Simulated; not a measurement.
**AgI (Iodargyrite): the effect of functional**

Crystal: AgI (Iodargyrite).

```
I Ag
1.0
     4.49630    0.00000    0.00000
    -2.24815    3.89391    0.00000
     0.00000    0.00000    7.36649
I Ag
2 2
Direct
  0.33333 0.66667 0.50000
  0.66667 0.33333 0.00000
  0.33333 0.66667 0.13000
  0.66667 0.33333 0.63000
```

The cell isn't the ideal one: volume scaled by 0.94.

Alike in all runs:

```yaml
Program: an electronic-structure code
Task: single point
Potentials_or_basis: built-in PAW
k_mesh: 7 × 7 × 4
Occupations: fermi-dirac, width 0.05 eV
Spin: no spin polarisation
```

| functional | cutoff | gap on the mesh (eV) | pressure (GPa) |
| --- | --- | --- | --- |
| PBEsol | 420 eV (not typed: the program's choice for these potentials) | 1.24 | 1.5 |
| r2SCAN | 500 eV (not typed: the program's choice for these potentials) | ? | ? |
| LDA | 420 eV (not typed: the program's choice for these potentials) | 1.10 | -0.3 |
| PBE | 420 eV (not typed: the program's choice for these potentials) | 1.38 | 4.4 |

Q: What does the run with functional r2SCAN give?

A: gap on the mesh 1.88 eV; pressure 3.7 GPa.

Caveats: odd divisions of the mesh miss points on the zone boundary, where band edges often lie, so the gap on the mesh can be too wide; spin-orbit coupling is left out, which moves the levels of the heavy elements; the PAW data sets come from PBE, with cores solved anew for the run's functional, which leaves a small shift of forces and pressure (some runs).

Wall time of the runs with 4 atoms in the input: PBE single point, 6.2 s; LDA single point, 6.3 s; PBEsol single point, 8.7 s; r2SCAN single point, 11 s. They ran on 2 threads of Intel Xeon at 2.7 GHz. Launch command: `dft run input.yaml --threads 2 --pin off --max-ram 5632MiB --backend cpu --events-out ev --progress --plain --runs-dir out`. The times give a sense of scale, and aren't a controlled comparison. The hosts were shared, and the program was a development build.
